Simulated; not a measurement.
What DFT gives for TlSe

```xyz
8
Lattice="-4.0643 4.0643 3.5474 4.0643 -4.0643 3.5474 4.0643 4.0643 -3.5474" Properties=species:S:1:pos:R:3 pbc="T T T"
Tl    0.0000    0.0000    1.7737
Tl    0.0000    0.0000    5.3211
Tl    0.0000    4.0643    1.7737
Tl    4.0643    0.0000    1.7737
Se    1.4550    5.5194    0.0000
Se    2.6093    1.4550    0.0000
Se    2.6093   -1.4550    3.5474
Se    1.4550    2.6093    3.5474
```

Method: PBE, no spin polarisation; PAW, plane waves to 420 eV, 5×5×5 Γ-centred mesh, methfessel-paxton occupations (width 0.0197 eV), atoms fixed.

- Charges: Bader charges in e: Tl +0.54 to +0.67, Se -0.60. In the mean Tl gives up most and Se takes most.
- Electronic structure: The gap is 0.05 eV, indirect (the least direct gap found is 0.62 eV).
- Band edges: Within 0.7 eV of the edges, the states project mainly on Se p (74 %) and Tl s (21 %) below the gap and on Se p (51 %), Tl s (29 %) and Tl p (15 %) above it.
- Contacts: Tl–Se at 2.72 Å: least valence density 0.38 e/Å³ and ELF 0.40 there. Tl–Tl at 3.55 Å: least valence density 0.07 e/Å³ and ELF 0.07 there, a closed-shell (ionic or weak) contact. These are pseudo-fields; inside the PAW spheres they differ from the all-electron ones.
- Forces: The largest is on Se5 (and as large on other atoms): 0.06 eV/Å, components (0.05, 0.05, 0.00). It makes 139° with the line to a nearest neighbour, Tl3 at 2.72 Å, pointing away from it.

Origin: a database entry at a rescaled volume. Caveats: no spin-orbit coupling, which can shift this gap by tenths of an eV; the mesh misses a band edge that the path finds.

The run behind this (8 atoms in its input) took 78 s of wall time on one thread (processor not recorded). The program was a development build.
